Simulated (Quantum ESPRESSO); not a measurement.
InTe under changes of volume

One of the cells (29.259 Å³/atom); the others are scaled copies at fixed shape and fractional positions:

```
Te In
1.0
     3.88236    0.00000    0.00000
     0.00000    3.88236    0.00000
     0.00000    0.00000    3.88236
Te In
1 1
Direct
  0.50000 0.50000 0.50000
  0.00000 0.00000 0.00000
```

The cell comes from a database or a generator and needn't be the stable form of this composition.

```yaml
Program: Quantum ESPRESSO 7.5
Functional: PBE
Potentials_or_basis: SSSP 1.3 efficiency PBE
Cutoff: 748 eV
Density_cutoff: 5987 eV
k_mesh: 7 × 7 × 7
Occupations: fermi-dirac, width 0.05 eV
Spin: no spin polarisation
```

```csv
volume (Å³/atom),energy over the lowest point (meV/atom),pressure (GPa)
27.503,11.88,2.2
28.088,5.59,1.5
28.674,1.47,0.7
29.259,0.00,0.0
29.844,1.34,-0.7
30.429,5.22,-1.3
31.014,?,?
```

Task: What does the run at 31.014 Å³/atom give?

Result: Energy over the lowest point 11.32 meV/atom; pressure -1.9 GPa.

Worked out: A Birch-Murnaghan fit of order 3 (a polynomial in V^(-2/3)) to the other rows has its minimum at 29.29 Å³/atom with B0 = V·E''(V) = 37 GPa (rough, since the energies scatter). It gives 12.04 meV/atom at 31.014 Å³/atom, against the run's 11.32, and -dE/dV = -2.2 GPa, against -1.9.

Energies are extrapolated to zero smearing.

Run times: 7 timed runs behind this (PBE single point; inputs of 2 atoms) took 20 to 22 s of wall time each (median 21 s), on one thread of Arm Neoverse V1. Launch command: `OMP_NUM_THREADS=1 pw.x -in pw.in > pw.out`. The hosts were shared, so the times are rough.
